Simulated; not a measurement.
# Zn on a Gd site + Gd on a Zn site in GdZnPO, calculated

Level of theory: PBE+U (Gd 6 eV), collinear spin, scalar-relativistic; plane waves to 420 eV (PAW set soft_2), k-mesh 3×3×2 shifted by half a step.

The relaxed host crystal (Kohn–Sham gap 1.14 eV):

```
Gd O P Zn
1.0
     1.96906    1.13684   10.23943
    -1.96906    1.13684   10.23943
     0.00000   -2.27367   10.23943
Gd O P Zn
2 2 2 2
Direct
  0.38046 0.38046 0.38046
  0.61954 0.61954 0.61954
  0.69470 0.69470 0.69470
  0.30530 0.30530 0.30530
  0.11278 0.11278 0.11278
  0.88722 0.88722 0.88722
  0.80370 0.80370 0.80370
  0.19630 0.19630 0.19630
```

Supercell of 24 atoms, rows of the matrix [[2,-1,-1],[1,1,-2],[1,0,0]] times the cell vectors; Zn on a Gd site at (0.380, 0.380, 0.380); Gd on a Zn site at (-1.196, -0.196, 2.804) in fractions of the cell above. Atoms are relaxed at the host's cell, from a start shaken by 0.03 Å near the defect.

```
charge  moment of the cell (μB)  gap of the cell on the mesh (eV)           carriers
     0                    42.00                              1.31  none in the bands
```

On this mesh the host's own supercell has a gap of 1.22 eV.

At charge 0 the unpaired electrons sit on atoms with moments (μB): 6 Gd of 6.81 to 6.99.

Formation energy of the neutral defect: 4.25 eV; no atoms are exchanged with the outside, so it hangs on no chemical potential.

Relaxed cell at charge 0:

```
GdZnPO Zn_Gd+Gd_Zn charge 0
1.0
     5.9072    3.4105    0.0000
     0.0000    6.8210    0.0000
     1.9691    1.1368   10.2394
Zn Gd O P
6 6 6 6
Direct
  0.6060 0.0414 0.1270
  0.5441 0.3151 0.4194
  0.8597 0.6794 0.4166
  0.7824 0.0003 0.6209
  0.1371 0.3385 0.5871
  0.4746 0.6615 0.5872
  0.9509 0.3408 0.1351
  0.2932 0.6617 0.1350
  0.3864 0.0032 0.8712
  0.7143 0.3367 0.8611
  0.0499 0.6663 0.8649
  0.1635 0.0003 0.3939
  0.3107 0.0074 0.1014
  0.6351 0.3574 0.0777
  0.0207 0.6217 0.0763
  0.7017 0.9998 0.9239
  0.0330 0.3235 0.9112
  0.3629 0.6821 0.9110
  0.8278 0.9971 0.2918
  0.2182 0.3594 0.3437
  0.5754 0.6369 0.3445
  0.1123 0.0004 0.6586
  0.4392 0.3352 0.6684
  0.7755 0.6655 0.6660
```

Caveats: open f or d shells may hold a state above the lowest; semilocal functionals make gaps too small, which shifts levels too; small supercell, so energies and levels can be off by tenths of an eV; one random start near the defect, so other minima are possible.

Time and hardware: 4 of the runs behind this (inputs of 8 to 24 atoms) needed 26 s to 11 min of wall time each, on 8 threads of Arm Neoverse V1. Among them: PBE+U single point (24 atoms), 26 s; PBE+U cell relaxation (8 atoms), 1.9 min; PBE+U relaxation (24 atoms), 11 min. Launch command: `dft run input.yaml --threads 8 --pin off --max-ram 14336MiB --backend cpu --events-out ev --progress --plain --runs-dir out`. Each time covers all that its run computed. The machines were shared, and the program was a development build.
